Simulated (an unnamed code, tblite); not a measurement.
AlTlSe₂: GFN1-xTB, run from Python

These are simulated results from tblite 0.8.0, not measurements. The cell began as a measured structure and was relaxed with r2SCAN+rVV10 in plane waves (unnamed code). All runs are without spin polarisation.

Space group I4/mcm (No. 140), tetragonal; a = 8.072 Å, c = 6.350 Å in the conventional setting, 25.86 Å³ an atom. Around Al lie 4 Se at 2.41 Å; around Tl lie 2 Tl at 3.18 Å and 8 Se at 3.43 Å; around Se lie 2 Al at 2.41 Å and 4 Tl at 3.43 Å.

tblite solves periodic systems at the zone centre alone, so the script builds a cluster of 1×1×2 conventional cells (32 atoms), which folds in a coarse mesh of k points.

The script, run.py:

```python
import json
from ase import Atoms
from ase.build import make_supercell
from ase.units import Bohr, GPa, Hartree
from tblite.interface import Calculator

atoms = Atoms(['Al', 'Al', 'Tl', 'Tl', 'Se', 'Se', 'Se', 'Se'],
              cell=[[-4.03602877, 4.03602877, 3.17516163], [4.03602877, -4.03602877, 3.17516163], [4.03602877, 4.03602877, -3.17516163]],
              scaled_positions=[[0.75, 0.25, 0.5], [0.25, 0.75, 0.5], [0.25, 0.25, 0.0], [0.75, 0.75, 0.0], [0.659327815, 0.159327815, 0.818655629], [0.159327815, 0.340672185, 0.5], [0.340672185, 0.840672185, 0.181344371], [0.840672185, 0.659327815, 0.5]],
              pbc=True)
cluster = make_supercell(atoms, [[0, 1, 1], [1, 0, 1], [2, 2, 0]])
calc = Calculator('GFN1-xTB', cluster.numbers, cluster.positions / Bohr, lattice=cluster.cell[:] / Bohr, periodic=cluster.pbc)
calc.set('temperature', 0.02 / Hartree)
calc.set('max-iter', 150)
res = calc.singlepoint()
levels = res.get('orbital-energies') * Hartree
nv = round(res.get('orbital-occupations').sum() / 2)
cells = len(cluster) // len(atoms)
out = {'energy_per_cell': res.get('energy') * Hartree / cells, 'homo': levels[nv - 1], 'lumo': levels[nv],
       'stress': (-res.get('virial') * Hartree / cluster.get_volume() / GPa).tolist(), 'charges': res.get('charges')[:len(atoms)].tolist(), 'electrons': 2 * nv / cells}
json.dump(out, open('results.json', 'w'))
for key, value in out.items():
    print(key, value)
```

Command: `python run.py`.

Output:

```
------------------------------------------------------------
  cycle        total energy    energy error   density error
------------------------------------------------------------
      1     -75.14371237295  -7.5005167E+01   4.0944186E-01
      2     -74.85818206313   2.8553031E-01   2.3098102E-01
      3     -74.98972001184  -1.3153795E-01   2.6665141E-01
      4     -75.56118709360  -5.7146708E-01   6.6942297E-02
      5     -75.60982813213  -4.8641039E-02   1.4866926E-02
      6     -75.61145348256  -1.6253504E-03   1.0580877E-03
      7     -75.61143019817   2.3284389E-05   1.4211788E-03
      8     -75.61144875882  -1.8560650E-05   6.6572694E-04
      9     -75.61145506652  -6.3076993E-06   1.2737825E-04
     10     -75.61145522884  -1.6232360E-07   6.7038047E-05
     11     -75.61145528954  -6.0695854E-08   1.3291454E-05
------------------------------------------------------------

energy_per_cell -514.3731244369642
homo -9.078171051431092
lumo -8.367105216855734
stress [[-0.831052651925206, 1.0144334878221287e-07, -1.0751696546707344e-07], [1.0144334910207661e-07, -0.8310526531196106, 9.259087701901013e-07], [-1.0751696576518817e-07, 9.259087697970046e-07, 1.8649272871020177]]
charges [0.017177040518868147, 0.017176850224620233, 0.30465566430540647, 0.304640015808052, -0.1609214072180933, -0.1609232740530396, -0.16091993672665456, -0.16092410338949967]
electrons 36.0
```

The cycle table is in hartree for the whole cluster, and the lines after it are in eV (the energy for one cell). The printed stress is in GPa and positive in compression, and the pressure is its mean diagonal.

GFN1-xTB gives a gap of 0.71 eV. On the same cell, plane-wave PBE (unnamed code, 6×6×6 k points and the special points) gives a gap of 0.49 eV and r2SCAN a gap of 0.84 eV; on shared hosts these took about 22 and 51 core-seconds on the 8-atom cell. Spin-orbit coupling, left out in all these runs, can cut or reorder the gap by tenths of an eV, up to about 1 eV with Pb or Bi. xTB was fitted to molecules, so gaps, charges and pressures of solids can be far off, and the gap also depends on the size of the cluster.

The same script was run on cells scaled at fixed shape and fractional coordinates:

| volume (Å³/atom) | energy (meV/atom) | pressure (GPa, positive in compression) | gap (eV) |
| --- | --- | --- | --- |
| 22.76 | 90.2 | 10.53 | 0.84 |
| 24.31 | 20.1 | 4.35 | 0.77 |
| 25.86 | 0.0 | 0.07 | 0.71 |
| 27.41 | 14.8 | -2.94 | 0.65 |
| 28.96 | 53.8 | -4.96 | 0.59 |

A Birch-Murnaghan fit puts the minimum at 25.89 Å³/atom, 0.1 % above the given cell, with a bulk modulus of 59 GPa at fixed shape.

xTB was fitted mostly to molecules, and a small cluster samples few k points, so gaps, pressures and kinks along a curve can be far from a solid's.

Spin-orbit coupling is left out; in compounds of Pb, Bi, Tl or Hg it can lower a gap by up to about 1 eV, split its edges or invert the bands.
